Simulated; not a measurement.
## Polymorphs of CaGe2Pd2

Method: DFT PBE, scalar-relativistic, plane waves, PAW. All cells share a 420 eV cutoff and Γ-centred k meshes spaced at most 0.3 Å⁻¹ (0.19 for metals, 2π included).

Temperature and zero-point effects are left out. Larger cells and other orderings weren't all tried, so the list isn't exhaustive. For metals, differences of a few meV/atom aren't resolved. No run is spin-polarised.

| # | started from | space group | atoms | V (Å³/atom) | ΔE (meV/atom) | gap on mesh (eV) |
| --- | --- | --- | --- | --- | --- | --- |
| 1 | database cell | I4/mmm (No. 139) | 5 | 19.3 | 0 | 0.00 |
| 2 | sites of a reported EuMn2P2 cell, changed | P-3m1 (No. 164) | 5 | 21.0 | 164 | 0.00 |
| 3 | sites of a reported Y2AlSi2 cell, changed | Immm (No. 71) | 5 | 18.8 | 213 | 0.00 |

The lowest structure: Space group I4/mmm (No. 139), tetragonal, a = 4.357 Å, c = 10.168 Å. Ca is coordinated by 8 Ge at 3.33 Å, 8 Pd at 3.35 Å and 2 Ge at 3.81 Å; around Ge lie 4 Pd at 2.52 Å and 1 Ge at 2.54 Å; Pd has 4 Ge at 2.52 Å. Its energy against the elements is -0.71 eV/atom. Energies over the elements count from the lowest elemental structures computed at the same level, with no empirical corrections.

```cif
data_structure
_symmetry_space_group_name_H-M 'I4/mmm'
_symmetry_Int_Tables_number 139
_cell_length_a 4.3569
_cell_length_b 4.3569
_cell_length_c 10.1678
_cell_angle_alpha 90.000
_cell_angle_beta 90.000
_cell_angle_gamma 90.000
_cell_volume 193.01
loop_
_atom_site_label
_atom_site_type_symbol
_atom_site_symmetry_multiplicity
_atom_site_Wyckoff_symbol
_atom_site_fract_x
_atom_site_fract_y
_atom_site_fract_z
_atom_site_occupancy
Ca1 Ca 2 a 0.00000 0.00000 0.00000 1
Ge1 Ge 4 e 0.00000 0.00000 0.37508 1
Pd1 Pd 4 d 0.00000 0.50000 0.25000 1
```

The second: Space group P-3m1 (No. 164), trigonal, a = 4.190 Å, c = 6.914 Å. Ca is coordinated by 6 Ge at 3.09 Å and 6 Pd at 3.48 Å; around Ge lie 4 Pd at 2.48–2.49 Å and 3 Ca at 3.09 Å; Pd is coordinated by 4 Ge at 2.48–2.49 Å.

Timing: 10 of the runs behind this took 1.4 s to 4.4 min of wall time each (median 21 s), on 1 to 2 threads of Arm Neoverse V1 or Intel Xeon Platinum 8488C (Sapphire Rapids), where recorded. Launch command of the longest: `dft run input.yaml --threads 1 --pin off --max-ram 2560MiB --backend cpu --events-out ev --progress --plain --runs-dir out`. Some hosts were shared with other jobs. The program was a development build.
